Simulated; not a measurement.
**Cs₃HSe₂O₈ — quadrupolar parameters**

The cell is a computed structure from the Materials Project (it need not be an observed phase).

```
CELL_PARAMETERS angstrom
5.56704 -3.26388 0.00000
5.56704 3.26388 0.00000
-3.24416 0.00000 8.04193
ATOMIC_POSITIONS crystal
Cs 0.99921 0.99921 0.99550
Cs 0.80261 0.80261 0.39237
Cs 0.19826 0.19826 0.61137
H 0.48051 0.48051 0.00250
Se 0.57269 0.57269 0.76833
Se 0.42895 0.42895 0.23803
O 0.60292 0.60292 0.97737
O 0.39003 0.39003 0.02044
O 0.30243 0.72672 0.30724
O 0.72672 0.30243 0.30724
O 0.69743 0.27458 0.68935
O 0.27458 0.69743 0.68935
O 0.71180 0.71180 0.73808
O 0.28687 0.28687 0.25782
```

Atoms are numbered from 1 in the order listed; like atoms form one site, named after its first atom.

Computed with an electronic-structure code: DFT, r2SCAN, plane waves and PAW, scalar-relativistic, 500 eV cutoff, Γ-centred 4×4×3 k-points, Fermi–Dirac smearing 0.02 eV.

C_Q = eQV_zz/h, which is 24.18 MHz for Q = 1 b and V_zz = 10²¹ V/m²; η = (V_xx − V_yy)/V_zz. Directions are in the Cartesian axes of the cell vectors above, for the atom listed; none is given where the gradient is under 0.02 or η is above 0.95.

Q: Which values are expected at the nuclei?

A: 

```
site  first atom                                first shell  V_zz (10²¹ V/m²)     η  direction of V_zz (x, y, z)
 Cs1           1                        10 O at 3.14–3.52 Å              5.38  0.98                            –
 Cs2           2                        10 O at 3.23–3.50 Å              2.83  0.51              -0.41 0.00 0.91
 Cs3           3                        10 O at 3.26–3.55 Å              4.68  0.21              -0.19 0.00 0.98
   H           4          1 O at 1.08 Å; also 1 O at 1.46 Å              1.10  0.40              0.99 0.00 -0.11
 Se5           5                         4 O at 1.66–1.72 Å              3.55  0.21              -0.01 0.00 1.00
 Se6           6                         4 O at 1.65–1.77 Å              9.31  0.08              -0.08 0.00 1.00
  O7           7         1 Se at 1.72 Å; also 1 H at 1.46 Å             17.20  0.26              -0.27 0.00 0.96
  O8           8  1 H at 1.08 Å, 1 Se at 1.77 Å, angle 107°             14.96  0.85              -0.37 0.00 0.93
  O9           9   1 Se at 1.66 Å; also 4 Cs at 3.24–3.31 Å             18.62  0.01               0.44 0.84 0.32
 O11          11   1 Se at 1.68 Å; also 4 Cs at 3.21–3.32 Å             18.19  0.04               0.43 0.82 0.37
 O13          13        1 Se at 1.66 Å; also 1 Cs at 3.14 Å             18.41  0.01              0.99 0.00 -0.17
 O14          14        1 Se at 1.65 Å; also 1 Cs at 3.16 Å             18.92  0.05              1.00 0.00 -0.10
```

At O7, O9, O11, O13 and O14 V_zz points along its bond to Se (within 5°) in each case. At H V_zz points along its bond to O (within 2°).

The largest force is 1.1 eV/Å, so the atoms aren't at the calculated equilibrium and relaxing them would move these values. Without spin–orbit coupling (the program notes it for Cs) the gradients can shift by some per cent, and by up to a factor of two, as the program warns. Where η is near 1 the sign of V_zz means little.

Run time: a run of the calculation behind this (14 atoms in its input) took 1.9 min on one thread of Arm Neoverse V1. Launch command: `dft run input.yaml --threads 1 --pin off --max-ram 2560MiB --backend cpu --events-out ev --progress --plain --runs-dir out`. The host was shared with other jobs. The program was a development build.
